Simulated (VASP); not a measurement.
Crystal: BaSi2.

```
CELL_PARAMETERS angstrom
4.06203 0.00000 0.00000
-2.03101 3.51782 0.00000
0.00000 0.00000 5.40911
ATOMIC_POSITIONS crystal
Ba 0.00000 0.00000 0.00000
Si 0.66667 0.33333 0.56424
Si 0.33333 0.66667 0.43576
```

The cell is a database's computed one.

* Program: VASP 6.6.1
* Task: relaxation of cell and atoms
* Functional: PBEsol
* Potentials or basis: VASP PAW PBE potentials, release 64 (Ba_sv, Si)
* Cutoff: 600 eV
* k mesh: 12 × 12 × 7
* Occupations: methfessel-paxton, width 0.1 eV
* Spin: no spin polarisation

At the start: pressure -1.9 GPa; volume 25.76 Å³/atom.

Q: How do energy, volume and symmetry change on relaxing?

A: Over 11 steps the energy falls by 9.7 meV/atom and the volume is 24.66 Å³/atom (-4.3 %); space group P-3m1 (No. 164, to 0.05 Å).

Step by step:
| step | energy change (eV) | largest force (eV/Å) | pressure (GPa) | volume (Å³) |
| --- | --- | --- | --- | --- |
| 1 | 0.0000 | 0.0718 | -1.93 | 77.29 |
| 2 | -0.0208 | 0.1091 | 0.47 | 73.87 |
| 3 | -0.0211 | 0.1050 | 0.21 | 74.21 |
| 4 | -0.0252 | 0.0964 | 0.12 | 74.16 |
| 5 | -0.0272 | 0.0902 | 0.03 | 74.10 |
| 6 | -0.0273 | 0.0897 | 0.02 | 74.09 |
| 7 | -0.0282 | 0.0578 | -0.03 | 74.11 |
| 8 | -0.0290 | 0.0081 | -0.11 | 74.15 |
| 9 | -0.0290 | 0.0028 | -0.11 | 74.16 |
| 10 | -0.0290 | 0.0018 | 0.12 | 73.84 |
| 11 | -0.0291 | 0.0022 | 0.03 | 73.98 |

Final structure:
```yaml
crystal:
  lattice:
    - [4.04592, 0.00000, 0.00000]
    - [-2.02296, 3.50387, 0.00000]
    - [0.00000, 0.00000, 5.21821]
  atoms:
    - { symbol: Ba, position: [0.00000, 0.00000, 0.00000] }
    - { symbol: Si, position: [0.66667, 0.33333, 0.55735] }
    - { symbol: Si, position: [0.33333, 0.66667, 0.44265] }
```

Caveat: the PAW data sets were made with another functional, which shifts forces and pressure a little.

Cost: the PBEsol cell relaxation behind this (3 atoms in its input) needed 5.8 min (wall time) on one MPI rank of Intel Xeon Platinum 8375C (Ice Lake). Command: `mpirun -np 1 vasp_std > vasp.out`. The host was shared with other jobs, which can slow a run.
